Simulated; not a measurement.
# ZrSeS: a series of runs

The runs below take ZrSeS through relaxation of the atoms, with PBE.

Program: an electronic-structure code. These are calculated values, not measurements. Logs are shortened: lines on timing, memory, paths and dates and some standing lists are left out, and cuts for length are marked.

## Step 1: The cell of the first run

The cell holds a slab with vacuum, 6 atoms: a = 3.750 Å, b = 3.750 Å, c = 24.232 Å, α = 90.00°, β = 90.00°, γ = 120.00°.

## Step 2: Relaxation of the atoms, PBE (the (0 0 1) slab of ZrSeS, cut from the database cell, not relaxed)

File input.yaml:

```yaml
crystal:
  lattice:
    - [3.7500238339, 0.0, 0.0]
    - [-1.875011917, 3.2476159049, 0.0]
    - [0.0, 0.0, 24.232108788]
  atoms:
    - { symbol: Se, position: [0.33333333, 0.66666666, 0.309506699] }
    - { symbol: Zr, position: [0.66666667, 0.33333334, 0.3761800593] }
    - { symbol: S, position: [0.0, 0.0, 0.4331974566] }
    - { symbol: Se, position: [0.33333333, 0.66666666, 0.5668025434] }
    - { symbol: Zr, position: [0.66666667, 0.33333334, 0.6334759038] }
    - { symbol: S, position: [0.0, 0.0, 0.690493301] }
hamiltonian:
  xc: pbe
  pseudopotentials: { kind: nc, source: spms }
kpoints:
  mp_grid: { grid: [8, 8, 1] }
scf:
  occupations: { method: fermi_dirac, width: 0.05 }
output:
  forces: true
  eigenvalues: true
relax:
  f_tol: 0.02
  max_steps: 40
  constraints: [{ sites: [0, 1, 2] }]
efield:
  axis: 3
  dipole_correction: true
  ramp_width: 0.04
```

Potentials or basis: SPMS NC.

Started as:

```sh
$ dft run input.yaml --threads 4 --pin off --max-ram 11264MiB --backend cpu --events-out ev --progress --plain --runs-dir out
```

The log of the run:

```text
Warning: RAYON_NUM_THREADS=4 ignored (pool sized by the plan → 4); use --threads N
Engine: dft, aarch64-unknown-linux-gnu
Pseudopotentials: kind: nc
Pseudopotential: Se, nc, valence charge 16, recommended cutoff 816.3415873796399 eV (normal), Se.nc.paw
Pseudopotential: Zr, nc, valence charge 12, recommended cutoff 462.593566181796 eV (normal), Zr.nc.paw
Pseudopotential: S, nc, valence charge 6, recommended cutoff 544.22772491976 eV (normal), S.nc.paw
Functional definition: PBE
  parameter kappa = 0.804
  parameter beta = 0.06672455060314922
  exchange = pbe_x(kappa = kappa, mu = beta*pi^2/3)
  correlation = pbe_c(beta = beta)
Crystal: 6 atoms, lattice volume = 295.114 Å³
Basis set: ecut = 816.3415873796399 eV, 15623 PW (Γ), exchange–correlation on 72×72×480 points (8 copies of the dense FFT grid, shifted against one another)
Bands: 41, of which v1, the nominal top of the filled ones, is band 34 counted from 1 (33 counted from 0)
Symmetry: 6 space group operations
Space group: P3m1 (ITA 156), of the structure as read, at distance tolerance 6.7e-5 Å
k-points: 10 of 64 (time reversal used)
Non-local potential: Se, projectors of the file, l = 0: 2, l = 1: 2, l = 2: 2
Non-local potential: Zr, projectors of the file, l = 0: 2, l = 1: 2, l = 2: 2
Non-local potential: S, projectors of the file, l = 0: 2, l = 1: 2, l = 2: 2
Initial density: superposition of atomic densities (neutral atoms: chi_scale 0, normalization atom)
Initial wavefunctions: pseudopotential atomic-orbital guess
Functional: x = pbe(κ = 0.804, μ = 0.2195149727645171), c = pbe(β = 0.06672455060314922)
SCF iter   1: F=—  HF=-9632.184780 eV  |F-HF|=—  |Δ(HF+E_count)|=         —  Δρ=3.18e-2  dr2=4.71e0  ethr=3.10e-3  p=-0.000 e·Å  D=-8.67e-9 V/Å  ΔV_dip=0.00 eV  dr2_dipole=2.94e-4  V_vac-E_F(+/−)=6.70/6.70 eV  ⟨swp⟩=9.8  Hψ=1970  notcnv=0
efield: sawtooth ramp at fractional position 0.9800 (placed from the atoms, in the widest stretch of the axis that holds none; the zero of the levels goes with the place), width 0.0400; the density the first Hamiltonian is built on has a dipole p = -0.000 e·Å; the dipole correction subtracts the counter field D = -8.67e-9 V/Å, which shifts the + side's vacuum level by +0.00 eV against the − side's; the planar-averaged density in the ramp window peaks in size at 5.5e-8 e/Å³
preconditioner: auto → Resta (q_TF=auto, 2.136 Å⁻¹)  ε∞=3.3  [insulator: Δε(μ)=1.423 eV  Ē_g=7.979 eV  σ=0.050 eV  W_gap=1.00  n_scr=58 (ndim 8)  ℏωp=12.2 eV  f_vac=0.482  D(μ)=0.00/eV (n_scr^D=0)  ε∞_Penn≈3.3  vacuum switching on, ρ_ref=4.6e-3 e/Å³]
SCF iter   2: F=—  HF=-9630.965988 eV  |F-HF|=—  |Δ(HF+E_count)|=    1.22e0  Δρ=1.27e-2  dr2=6.69e-1  ethr=3.10e-3  p=-0.004 e·Å  D=-2.66e-3 V/Å  ΔV_dip=0.06 eV  dr2_dipole=3.55e-4  V_vac-E_F(+/−)=6.40/6.34 eV  ⟨swp⟩=3.0  Hψ=762  notcnv=0  defer=9
SCF iter   3: F=—  HF=-9630.872118 eV  |F-HF|=—  |Δ(HF+E_count)|=   9.39e-2  Δρ=6.09e-3  dr2=1.05e-1  ethr=9.84e-4  p=0.003 e·Å  D=1.88e-3 V/Å  ΔV_dip=-0.05 eV  dr2_dipole=1.88e-5  V_vac-E_F(+/−)=5.88/5.92 eV  ⟨swp⟩=2.5  Hψ=590  notcnv=0  defer=9
[... 88 lines left out ...]
E sigma→0 (E₀):  -9630.888117 eV
Entropy (-TS):   -0.000084 eV (-0.014 meV/atom)
Fermi energy:    1.469545 eV
Dipole field:    D = 0.004225 V/Å  (p = 0.006891 e·Å, saw-weighted, corrected)
Work function:   Φ+ = 5.4860 eV   Φ− = 5.5884 eV
Levels:          The Fermi level and band energies are counted from a zero that moves with the ramp; work functions are not
--- Per-component energies (eV) ---
  E_band       = -1535.034497
  E_kinetic    = 4509.852104
  E_local      = -39856.099147  (includes V_loc(G=0)·N_el)
  E_nonlocal   = -2664.726775
  E_hartree    = 18981.215741
  E_xc         = -1884.638850
  E_vxc        = -1486.515195  (∫ρ·V_xc dr)
  E_efield     = 0.000015  (sawtooth field / dipole correction)
  E_vefield    = 0.026566  (∫n·V_field dr)
  E_ewald      = 11283.508837
  E_smearing   = -0.000084  (= −TS)
  E_closure    = -0.000000  (closes the sum)
  Σ components = -9630.888159   (vs F -9630.888159, Δ=0.00e0)
--- Forces (eV/Å), atoms counted from 1 ---
  atom   1  Se     0.00000000     0.00000000    -0.19927481
  atom   2  Zr    -0.00000000    -0.00000000     0.11526025
  atom   3  S     -0.00000000     0.00000000     0.08377523
  atom   4  Se     0.00000000     0.00000000     0.00093603
  atom   5  Zr    -0.00000000    -0.00000000     0.00048823
  atom   6  S     -0.00000000     0.00000000    -0.00098152
  max |Σ_I F_I| component: 2.03e-4 eV/Å
--- Band table (eV; the first three rows and the last of 10) ---
  k-point 0: bands = ["-48.2309", "-48.1612", "-45.5457", "-45.5457", "-45.5293", "-45.5293", "-45.5180", "-45.5073", "-45.5073", "-45.4890", "-45.4890", "-45.4766", "-26.2761", "-26.2136", "-26.1574", "-26.1574", "-26.0917", "-26.0917", "-11.6817", "-11.6456", "-10.6863", "-10.6174", "-2.9609", "-2.7562", "-1.7367", "-1.7367", "-1.7243", "-1.7243", "-0.1627", "0.2797", "1.0958", "1.0958", "1.1238", "1.1238", "2.3540", "2.3540", "2.3985", "2.3985", "3.1357", "3.2980", "5.8008"]
  k-point 1: bands = ["-48.2290", "-48.1593", "-45.5456", "-45.5456", "-45.5293", "-45.5293", "-45.5180", "-45.5072", "-45.5072", "-45.4890", "-45.4890", "-45.4765", "-26.2694", "-26.2067", "-26.1881", "-26.1640", "-26.1228", "-26.0983", "-11.5413", "-11.5044", "-10.6921", "-10.6281", "-2.7767", "-2.5829", "-2.0418", "-1.9838", "-1.6631", "-1.6472", "-0.0019", "0.0797", "0.2847", "0.5487", "0.6721", "0.6991", "2.4204", "2.4741", "2.8512", "2.9014", "3.3854", "3.5829", "5.1669"]
  k-point 2: bands = ["-48.2244", "-48.1547", "-45.5454", "-45.5454", "-45.5293", "-45.5293", "-45.5179", "-45.5069", "-45.5069", "-45.4890", "-45.4889", "-45.4764", "-26.2637", "-26.2504", "-26.1996", "-26.1873", "-26.1799", "-26.1144", "-11.1942", "-11.1554", "-10.6931", "-10.6420", "-2.5491", "-2.4402", "-2.1911", "-2.0930", "-1.5410", "-1.5157", "-1.2995", "-1.2220", "0.2038", "0.2283", "0.3258", "0.4903", "2.1688", "2.2426", "3.4701", "3.5294", "3.7426", "3.9150", "5.0461"]
  k-point 9: bands = ["-48.2166", "-48.1468", "-45.5453", "-45.5446", "-45.5295", "-45.5290", "-45.5176", "-45.5068", "-45.5061", "-45.4892", "-45.4886", "-45.4761", "-26.3244", "-26.2672", "-26.2607", "-26.2246", "-26.2029", "-26.1612", "-10.7178", "-10.6700", "-10.4951", "-10.4726", "-2.7515", "-2.7186", "-2.3131", "-2.2798", "-1.8229", "-1.7902", "-1.0691", "-1.0385", "-0.9928", "-0.9744", "-0.5614", "-0.5074", "2.8960", "2.9566", "3.6363", "3.7101", "3.8904", "3.9847", "5.4775"]
--- Relaxed structure (7 steps of the walk, 7 accepted, 0 SCFs on fresh bases) ---
  F+E_penalty+E_count = -9630.88815917 eV   max|allowed force component| = 9.815e-4 eV/Å
  atoms:
    - { symbol: Se, position: [0.33333333333333337, 0.6666666666666666, 0.30950669900000005] }
    - { symbol: Zr, position: [0.6666666666666666, 0.33333333333333326, 0.3761800593] }
    - { symbol: S, position: [0.0, 0.0, 0.43319745660000003] }
    - { symbol: Se, position: [0.33333333333333337, 0.6666666666666666, 0.5916427415336304] }
    - { symbol: Zr, position: [0.6666666666666666, 0.33333333333333326, 0.65919903750592] }
    - { symbol: S, position: [9.573335530362296e-29, -1.2414424553949868e-17, 0.7164500585537708] }
```

Run time: 52 s. Hardware: 4 threads of Arm Neoverse V1, shared host; peak memory 1.1 GiB.

Results:

* Free energy: -9630.8882 eV
* Energy gained by relaxing: 2.3 meV/atom
* Ionic steps: 7
* Largest force after relaxing: 0.199 eV/Å
* Band gap on the k mesh: 0.71 eV, indirect (least direct gap 1.23 eV)
* Work function of the upper face: 5.49 eV
* Work function of the lower face: 5.59 eV
* Dipole across the slab: 0.007 e·Å

Forces on the atoms (eV/Å):
```
Se   0.000  0.000 -0.199
Zr   0.000  0.000  0.115
S    0.000  0.000  0.084
Se   0.000  0.000  0.001
Zr   0.000  0.000  0.000
S    0.000  0.000 -0.001
```

Step by step:
| step | energy change (eV) | largest force (eV/Å) |
| --- | --- | --- |
| 1 | 0.0000 | 0.2000 |
| 2 | -0.0027 | 0.3281 |
| 3 | -0.0107 | 0.2005 |
| 4 | -0.0125 | 0.1998 |
| 5 | -0.0136 | 0.1995 |
| 6 | -0.0138 | 0.1993 |
| 7 | -0.0138 | 0.1993 |

Final structure:
```xyz
6
Lattice="3.7500 0.0000 0.0000 -1.8750 3.2476 0.0000 0.0000 0.0000 24.2321" Properties=species:S:1:pos:R:3 pbc="T T T"
Se    0.0000    2.1651    7.5000
Zr    1.8750    1.0825    9.1156
S     0.0000    0.0000   10.4973
Se    0.0000    2.1651   14.3368
Zr    1.8750    1.0825   15.9738
S     0.0000    0.0000   17.3611
```

Caveat: without dispersion, layers of such crystals drift apart on relaxing, which shifts levels and gaps; volumes and pressures include the vacuum.

## Step 3: Relaxation of the atoms, PBE (the (0 0 1) slab of ZrSeS, cut from the database cell, not relaxed)

Changes to input.yaml since step 2:

```diff
@@ -14,3 +14,3 @@
   xc: pbe
-  pseudopotentials: { kind: nc, source: spms }
+  pseudopotentials: { kind: nc, accuracy: standard }
 kpoints:
```

Potentials or basis: PseudoDojo standard (PBE files).

Started as:

```sh
$ dft run input.yaml --threads 4 --pin off --max-ram 11264MiB --backend cpu --events-out ev --progress --plain --runs-dir out
```

Run time: 94 s. Hardware: 4 threads of Arm Neoverse V1, shared host; peak memory 1.7 GiB.

Results (log left out):

| Property | Result |
| --- | --- |
| Free energy | -9960.5251 eV |
| Energy gained by relaxing | 2.2 meV/atom |
| Ionic steps | 7 |
| Largest force after relaxing | 0.176 eV/Å |
| Band gap on the k mesh | 0.73 eV, indirect (least direct gap 1.24 eV) |
| Work function of the upper face | 5.49 eV |
| Work function of the lower face | 5.58 eV |
| Dipole across the slab | 0.007 e·Å |

Forces in eV/Å, atoms in the order of the input:
```
Se   0.000  0.000 -0.176
Zr   0.000  0.000  0.118
S    0.000  0.000  0.058
Se   0.000  0.000  0.001
Zr   0.000  0.000  0.000
S    0.000  0.000 -0.001
```

The path:
| step | energy change (eV) | largest force (eV/Å) |
| --- | --- | --- |
| 1 | 0.0000 | 0.1773 |
| 2 | -0.0042 | 0.2775 |
| 3 | -0.0106 | 0.1767 |
| 4 | -0.0124 | 0.1768 |
| 5 | -0.0131 | 0.1765 |
| 6 | -0.0134 | 0.1764 |
| 7 | -0.0134 | 0.1763 |

Final structure:
```cif
data_structure
_symmetry_space_group_name_H-M 'P 1'
_symmetry_Int_Tables_number 1
_cell_length_a 3.7500
_cell_length_b 3.7500
_cell_length_c 24.2321
_cell_angle_alpha 90.000
_cell_angle_beta 90.000
_cell_angle_gamma 120.000
_cell_volume 295.11
loop_
_atom_site_label
_atom_site_type_symbol
_atom_site_fract_x
_atom_site_fract_y
_atom_site_fract_z
_atom_site_occupancy
Se1 Se 0.33333 0.66667 0.30951 1
Zr1 Zr 0.66667 0.33333 0.37618 1
S1 S 0.00000 0.00000 0.43320 1
Se2 Se 0.33333 0.66667 0.59186 1
Zr2 Zr 0.66667 0.33333 0.65933 1
S2 S 0.00000 0.00000 0.71647 1
```

Levels at points of the mesh, in eV from the valence-band top:
```csv
k point,band 30,band 31,band 32,band 33,band 34,band 35,band 36,band 37,band 38,band 39
"(0.00, 0.00, 0.00)",-0.84,-0.03,-0.03,0.00,0.00,1.24,1.24,1.28,1.28,2.03
"(0.00, -0.50, 0.00)",-2.45,-1.50,-1.31,-1.04,-1.01,0.73,0.81,2.78,2.83,3.06
```

Caveat: without dispersion, layers of such crystals drift apart on relaxing, which shifts levels and gaps; volumes and pressures include the vacuum.
